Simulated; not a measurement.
**SnO2: the effect of functional**

The system is SnO2.

```xyz
3
Lattice="1.6384 0.9459 4.8638 -1.6384 0.9459 4.8638 0.0000 -1.8918 4.8638" Properties=species:S:1:pos:R:3 pbc="T T T"
Sn    0.0000    0.0000    7.2956
O     0.0000    0.0000   11.1307
O     0.0000    0.0000    3.4606
```

Measurements of this composition are mostly on another form, of space group No. 136.

The cell isn't the ideal one: volume scaled by 1.04.

Alike in all runs:

| Item | Value |
| --- | --- |
| Program | unnamed code |
| Task | single point |
| Potentials or basis | all-electron LAPW, scalar-relativistic |
| Cutoff | 343 eV (chosen from the basis error) |
| Basis error allowed | 0.002 eV/atom |
| k mesh | 10 × 10 × 10 |
| Occupations | fermi-dirac, width 0.05 eV |
| Spin | no spin polarisation |

```tsv
functional	gap on the mesh (eV)	pressure (GPa)	largest force (eV/Å)
LDA	1.54	-13.5	1.03
PBEsol	?	?	?
r2SCAN	2.18	-12.0	1.01
```

Task: What does the run with functional PBEsol give?

Result: gap on the mesh 1.64 eV; pressure -9.8 GPa; largest force 0.76 eV/Å.

Caveats: spin-orbit coupling is left out, which moves the levels of the heavy elements; forces of over 1 eV/Å show positions far from the minimum, so gaps and moduli don't describe the material at rest (some runs).

A k mesh can miss the band edges.

Wall-clock times with 3 atoms in the input: LDA single point, 25 s; PBEsol single point, 28 s; r2SCAN single point, 32 s. They ran on 2 threads of Arm Neoverse V1. The times give a sense of scale, and aren't a controlled comparison. The hosts were shared, so the times are rough. The program was a development build.
